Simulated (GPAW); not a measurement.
The system is Zn.

```
Zn
1.0
     2.67000    0.00000    0.00000
    -1.33500    2.31229    0.00000
     0.00000    0.00000    4.96600
Zn
2
Cartesian
  1.3350 0.7708 3.7245
  0.0000 1.5415 1.2415
```

- Program: GPAW 26.7.0
- Task: relaxation of cell and atoms
- Functional: PBEsol
- Dispersion: D3(BJ)
- Potentials or basis: PAW data sets generated in the run's folder for this functional
- Cutoff: 600 eV
- Basis: pw
- k mesh: 10 × 10 × 5
- Occupations: fermi-dirac, width 0.05 eV
- Spin: no spin polarisation

At the start: pressure -9.8 GPa; volume 15.33 Å³/atom.

Task: How do energy, volume and symmetry change on relaxing?

Result: Over 8 steps the energy falls by 61.7 meV/atom and the volume is 13.49 Å³/atom (-12.0 %); space group P6_3/mmc (No. 194, to 0.05 Å).

Step by step:
```tsv
step	energy change (eV)	largest force (eV/Å)	pressure (GPa)	volume (Å³)
1	0.0000	0.0000	-9.76	30.66
2	-0.0350	0.0000	-8.58	30.05
3	-0.1151	0.0000	2.51	26.56
4	-0.1209	0.0000	-0.51	27.26
5	-0.1215	0.0000	-0.24	27.18
6	-0.1232	0.0000	0.38	26.94
7	-0.1234	0.0000	0.22	26.95
8	-0.1234	0.0000	0.02	26.97
```

Final structure:
```
Zn
1.0
     2.57130    0.00000    0.00000
    -1.28565    2.22681    0.00000
     0.00000    0.00000    4.71063
Zn
2
Direct
  0.66667 0.33333 0.75000
  0.33333 0.66667 0.25000
```

Caveat: the real-space grid changes only in steps as the cell moves; pairwise dispersion overbinds metals, which lowers pressure and volume.

The PBEsol+D3(BJ) cell relaxation behind this (2 atoms in its input) took 1.9 min (wall time) on one thread of Arm Neoverse V2. The host was shared, so the time is rough.
